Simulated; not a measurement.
**TaP: settings compared**

The input file (plane waves):

```yaml
crystal:
  lattice:
    - [0.0, 3.320238, 0.0]
    - [3.320238, 0.0, 0.0]
    - [1.660119, 1.660119, -5.678306]
  atoms:
    - { symbol: Ta, position: [0.0, 0.0, 0.0] }
    - { symbol: Ta, position: [0.75, 0.25, 0.5] }
    - { symbol: P, position: [0.5, 0.5, 0.0] }
    - { symbol: P, position: [0.25, 0.75, 0.5] }
  symmetry: { tolerance: 0.0003 }
kpoints:
  mp_grid: { grid: [6, 6, 6], shift: [0, 0, 0] }
magnetization:
  spin_polarized: false
scf:
  occupations: { method: gaussian, width: 0.1632 }
hamiltonian:
  pseudopotentials: { kind: paw }
  xc: r2scan
basis:
  ecutwfc: 500
output:
  forces: true
  stress: true
  eigenvalues: true
```

Launch command:

```bash
dft run input.yaml --threads 1 --pin off --max-ram 2560MiB --backend cpu --events-out ev --progress --plain --runs-dir out
```

Origin of the cell: a database entry, scaled a little.

Output of this run (shortened):

```
SCF iter   1: F=—  HF=-21407.295242 eV  Δρ=7.15e-3  dr2=2.49e-2  dr2_τ=7.58e-2
SCF iter   2: F=—  HF=-21407.389869 eV  Δρ=4.27e-3  dr2=4.86e-3  dr2_τ=5.33e-4  defer=1
SCF iter   3: F=—  HF=-21407.395042 eV  Δρ=1.66e-3  dr2=8.95e-4  dr2_τ=1.23e-4  defer=1
SCF iter   4: F=—  HF=-21407.395969 eV  Δρ=2.11e-4  dr2=2.45e-5  dr2_τ=1.95e-6  defer=1
SCF iter   5: F=—  HF=-21407.395983 eV  Δρ=3.64e-5  dr2=1.03e-6  dr2_τ=1.38e-7  defer=1
SCF iter   6: F=—  HF=-21407.395984 eV  Δρ=1.24e-5  dr2=1.02e-7  dr2_τ=5.61e-9
SCF iter   7: F=-21407.395984 eV  HF=-21407.395984 eV  Δρ=1.70e-6  dr2=1.49e-9  dr2_τ=3.06e-10
SCF 1 converged in 7 iterations: F = -21407.395984 eV  dr2 = 1.49e-9
SCF converged after 7 iterations
Free energy (F): -21407.395984 eV
Harris-Foulkes:  -21407.395984 eV  (|F-HF|=8.77e-10)
Internal energy: -21407.376936 eV  (E = F + TS)
E sigma→0 (E₀):  -21407.386460 eV
Entropy (-TS):   -0.019047 eV (-4.762 meV/atom)
Fermi energy:    16.385942 eV
--- Per-component energies (eV) ---
  E_band       = -232.660284
  E_kinetic    = 891.308114
  E_local      = -1444.231457  (includes V_loc(G=0)·N_el)
  E_nonlocal   = 99.318359
  E_hartree    = 517.528888
  E_xc         = -531.639015
  E_vxc        = -583.244658  (∫ρ·V_xc dr)
  E_paw        = -17999.944275  (= ΣΔE_a)
  E_vpaw       = -259.732661  (= ΣTr[D̂ρ^β])
  E_aug_tail   = 0.000176  (compensation charges beyond the density's cutoff)
  E_vtau       = 28.864495  (kinetic-family band-sum trace: ∫τ·v_τ [+ j·A + Jᵃ·Aᵃ] dr)
  E_ewald      = -2938.023482
  E_core_change = -1.694245  (= ΣΔE_core)
  E_smearing   = -0.019047  (= −TS)
  Σ components = -21407.395984   (vs F -21407.395984, Δ=0.00e0)
--- Forces (eV/Å), atoms counted from 1 ---
  atom   1  Ta    -0.000000     0.000000     0.000000
  atom   2  Ta     0.000000     0.000000    -0.000000
  atom   3  P     -0.000000     0.000000     0.000000
  atom   4  P      0.000000     0.000000    -0.000000
  max |Σ_I F_I| component: 0.00e0 eV/Å
--- Stress (GPa, compression-positive) ---
       32.944928       0.000000       0.000000
        0.000000      32.944928       0.000000
        0.000000       0.000000      -9.814773
  P = ⅓ Tr σ = 18.6917 GPa (186.917 kbar)
```

The same input was run again with these changes:

1. `basis.ecutrho_ratio` default → 8; `hamiltonian.hubbard` default → { sites: [{ species: Ta, l: d, u_eff: 1.0 }], double_counting: fll }
2. `scf.algorithm` default → direct_min
3. `scf.occupations.method` gaussian → fermi_dirac; `scf.occupations.width` 0.1632 → 0.15
4. `scf.eigensolver.kind` default → davidson; `basis.precision` default → f64

```tsv
run	end	SCF iterations	P (GPa)	max force component (eV/Å)	moment (μB)	ΔE(σ→0) (meV/atom)
base	converged	7	18.69	0.000	–	0
1	converged	7	19.22	0.000	–	–
2	converged	5	18.69	0.000	–	0.00
3	converged	7	18.87	0.000	–	0.61
4	converged	7	18.69	0.000	–	0.00
```

Energies are compared only where functional, datasets, charge and starting cell are the same.

Caveats of the base run: no moments, though an odd count or open d shells may carry them; no spin-orbit coupling, though heavy elements are present; the k mesh is coarse if the cell is a metal; wide smearing.

The base run ran for 6.3 s of wall time on 1 CPU thread(s) of a shared host, from the program's own first density.
